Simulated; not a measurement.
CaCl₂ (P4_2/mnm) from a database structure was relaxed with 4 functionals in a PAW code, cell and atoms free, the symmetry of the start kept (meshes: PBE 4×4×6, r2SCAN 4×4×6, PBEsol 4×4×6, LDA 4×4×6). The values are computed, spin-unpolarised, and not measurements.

The PBE result:
```cif
data_structure
_symmetry_space_group_name_H-M 'P4_2/mnm'
_symmetry_Int_Tables_number 136
_cell_length_a 6.4533
_cell_length_b 6.4533
_cell_length_c 4.1999
_cell_angle_alpha 90.000
_cell_angle_beta 90.000
_cell_angle_gamma 90.000
_cell_volume 174.90
loop_
_atom_site_label
_atom_site_type_symbol
_atom_site_symmetry_multiplicity
_atom_site_Wyckoff_symbol
_atom_site_fract_x
_atom_site_fract_y
_atom_site_fract_z
_atom_site_occupancy
Ca1 Ca 2 a 0.50000 0.50000 0.50000 1
Cl1 Cl 4 f 0.69631 0.69631 0.00000 1
```

It is tetragonal, P4_2/mnm (No. 136); conventional cell a = 6.453 Å, c = 4.200 Å, 29.15 Å³ an atom. Around Ca lie 6 Cl at 2.76–2.77 Å; around Cl lie 3 Ca at 2.76–2.77 Å.

Task: Order the functionals by the relaxed volume, smallest first.
A. PBEsol
B. LDA
C. r2SCAN
D. PBE

Result: B (26.37 Å³/atom), A (27.74 Å³/atom), C (28.48 Å³/atom), D (29.15 Å³/atom).

Task: What lattice does PBEsol give?

Result: a = 6.346 Å, c = 4.132 Å; the volume differs by -4.9 % from PBE's. Ca is surrounded by 6 Cl at 2.72 Å; Cl is surrounded by 3 Ca at 2.72 Å.

Task: How does the cell change with LDA?

Result: a = 6.238 Å, c = 4.066 Å; the volume differs by -9.5 % from PBE's. Around Ca lie 6 Cl at 2.67–2.68 Å; around Cl lie 3 Ca at 2.67–2.68 Å.

Task: Held at the r2SCAN cell, what mean stress do LDA and PBE find, and does its sign point to their own minimum?

Result: Yes. LDA -2.71 GPa, and its relaxed volume is -7.4 % from r2SCAN's; PBE +0.78 GPa, and its relaxed volume is +2.4 % from r2SCAN's. Compression counts positive, so a positive stress asks for a larger cell.

Wall times with 6 atoms in the input: LDA single point, 4.9 s; PBE band structure, 10 s; PBE relaxation, 13 s; PBEsol relaxation, 15 s; LDA relaxation, 17 s; r2SCAN relaxation, 28 s. They ran on 2 threads of AMD EPYC 7R13 (Zen 3). Launch command: `dft run input.yaml --threads 2 --pin off --max-ram 29491MiB --backend cpu --events-out ev --progress --plain --runs-dir out`. The times give a sense of scale, and aren't a controlled comparison. The hosts were shared, and the program was a development build.
